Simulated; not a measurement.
# A point defect in Ga$_{2}$Se$_{3}$

The calculation used DFT PBEsol, scalar-relativistic, plane waves, PAW. Settings: 420 eV cutoff, 2×2×2 k-mesh, Gaussian smearing of 0.01 eV, collinear spin.

Host crystal, relaxed:

```
Ga Se
1.0
    -1.91349    5.75987    2.76977
     1.91349   -5.75987    2.76977
     1.91349    5.75987   -2.76977
Ga Se
2 3
Cartesian
  0.0000 7.6050 0.0541
  0.0000 3.9147 0.0541
  0.0000 1.7982 1.2737
  1.9135 3.9616 -1.4961
  0.0000 5.7599 1.4990
```

Supercell of 45 atoms, rows in host cell vectors: 0 3 3; -1 0 -1; -1 -3 -1. Atoms relax at the host's cell, keeping the symmetry that the supercell leaves at the site. The cell is small, so energies carry finite-size errors of tenths of an eV. The host's Kohn–Sham gap is 0.51 eV. Atoms are taken from and returned to the elements' standard states.

The defect is a foreign atom on a Ga site at (0.670, 0.010, 0.660) of the host cell.

```tsv
charge	E_f at the valence band top (eV)	moment (μB)	largest move (Å)	atoms near the site
0	0.74	2.00	0.14	1 Se at 2.31 Å, 1 Se at 2.41 Å, 2 Se at 2.42 Å
```

**Question.** Which element is it? Judge by the nearest distance in charge 0 and covalent radii.
A. Ba
B. Cs
C. Ta
D. V
E. Na

**Answer.** D. The nearest neighbour is Se at 2.31 Å, and the summed covalent radii with Se are 3.35 Å for Ba, 3.64 Å for Cs, 2.86 Å for Na, 2.90 Å for Ta, 2.73 Å for V, so V fits best. Bonds can miss such sums by a tenth of an ångström or more.

Cost: 5 of the runs behind this took 1.5 s to 8.1 min of wall time each (median 6.6 s), on 1 to 4 threads of Arm Neoverse V2 or Intel Xeon 6975P-C (Granite Rapids), where recorded. For example: PBEsol single point, 48 s on 4 threads; PBEsol relaxation, 8.1 min on 4 threads. This isn't a like-for-like benchmark. Some machines were shared, so the times are rough. The program was a development build.
